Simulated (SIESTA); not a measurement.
Crystal: MgO2.

```
Mg O
1.0
     4.82861    0.00000    0.00000
     0.00000    4.82861    0.00000
     0.00000    0.00000    4.82861
Mg O
4 8
Direct
  0.00000 0.00000 0.00000
  0.50000 0.00000 0.50000
  0.50000 0.50000 0.00000
  0.00000 0.50000 0.50000
  0.58942 0.91058 0.08942
  0.91058 0.08942 0.58942
  0.08942 0.58942 0.91058
  0.41058 0.41058 0.41058
  0.58942 0.58942 0.58942
  0.91058 0.41058 0.08942
  0.08942 0.91058 0.41058
  0.41058 0.08942 0.91058
```

The cell is a database's computed one.

| Property | Result |
| --- | --- |
| Program | SIESTA 5.4.2 |
| Task | relaxation of cell and atoms |
| Functional | PW86PBE |
| Potentials or basis | PseudoDojo 0.4 standard (PBE files) |
| Basis | DZP (energy shift 0.002 Ry) |
| Grid cutoff | 800 Ry |
| Energy shift | 0.002 Ry |
| k mesh | 6 × 6 × 6 |
| Occupations | fermi-dirac, width 0.05 eV |
| Spin | no spin polarisation |

At the start: pressure 12.3 GPa; volume 9.38 Å³/atom.

**Question.** Where does the relaxation end?

**Answer.** Over 9 steps the energy falls by 28.5 meV/atom and the volume is 10.17 Å³/atom (+8.4 %); space group Pa-3 (No. 205, to 0.05 Å).

Step by step:
| step | energy change (eV) | largest force (eV/Å) | pressure (GPa) | volume (Å³) |
| --- | --- | --- | --- | --- |
| 1 | 0.0000 | 0.6044 | 12.30 | 112.58 |
| 2 | -0.0480 | 0.1781 | 11.19 | 112.87 |
| 3 | -0.0888 | 0.2069 | 9.70 | 113.52 |
| 4 | -0.1317 | 0.4521 | 7.98 | 114.55 |
| 5 | -0.2100 | 0.6762 | 4.58 | 117.00 |
| 6 | -0.2830 | 0.6375 | 1.20 | 119.88 |
| 7 | -0.3305 | 0.3293 | -0.44 | 121.85 |
| 8 | -0.3420 | 0.0414 | -0.36 | 122.20 |
| 9 | -0.3425 | 0.0008 | -0.09 | 121.99 |

Final structure:
```xyz
12
Lattice="4.9596 0.0000 0.0000 0.0000 4.9596 0.0000 0.0000 0.0000 4.9596" Properties=species:S:1:pos:R:3 pbc="T T T"
Mg    0.0000    0.0000    0.0000
Mg    2.4798    0.0000    2.4798
Mg    2.4798    2.4798    0.0000
Mg    0.0000    2.4798    2.4798
O     2.9246    4.5147    0.4448
O     4.5147    0.4448    2.9246
O     0.4448    2.9246    4.5147
O     2.0350    2.0350    2.0350
O     2.9246    2.9246    2.9246
O     4.5147    2.0350    0.4448
O     0.4448    4.5147    2.0350
O     2.0350    0.4448    4.5147
```

Caveat: semicore shells carry a single zeta, which can move pressures by several GPa and volumes by a few percent; the potentials were made for another functional, which shifts forces and pressure; the basis of atomic orbitals isn't converged, which shifts pressures, moduli and gaps.

The PW86PBE cell relaxation behind this (12 atoms in its input) took 19 min of wall time on one thread of Arm Neoverse V1. The host was shared with other jobs, which can slow a run.
